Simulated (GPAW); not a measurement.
TaW:

```
W Ta
1.0
     1.61413   -2.30703    0.00000
     1.61413    2.30703    0.00000
     0.00000    0.00000    4.52140
W Ta
1 1
Direct
  0.50000 0.50000 0.50000
  0.00000 0.00000 0.00000
```

The cell comes from a database or a generator and needn't be the stable form of this composition.

Base run:

| Quantity | Value |
| --- | --- |
| Program | GPAW 26.7.0 |
| Functional | PBEsol |
| Potentials or basis | PAW data sets generated in the run's folder for this functional |
| Cutoff | 600 eV |
| Basis | pw |
| k mesh | 8 × 8 × 5 |
| Occupations | fermi-dirac, width 0.05 eV |
| Spin | no spin polarisation |

Its results: pressure -4.7 GPa.

Question: The run is repeated on the same cell with these changes: functional from PBEsol to LDA; potentials or basis from PAW data sets generated in the run's folder for this functional to the program's PAW data sets (release 1.2.1) made for this functional. What comes out?

Answer: Pressure -10.5 GPa.

Not every run made on this cell is shown here.

Wall times with 2 atoms in the input: LDA band structure, 46 s on one thread of Arm Neoverse V2; PBEsol band structure, 63 s on one thread of Arm Neoverse V1. This isn't a like-for-like benchmark. The hosts were shared, so the times are rough.
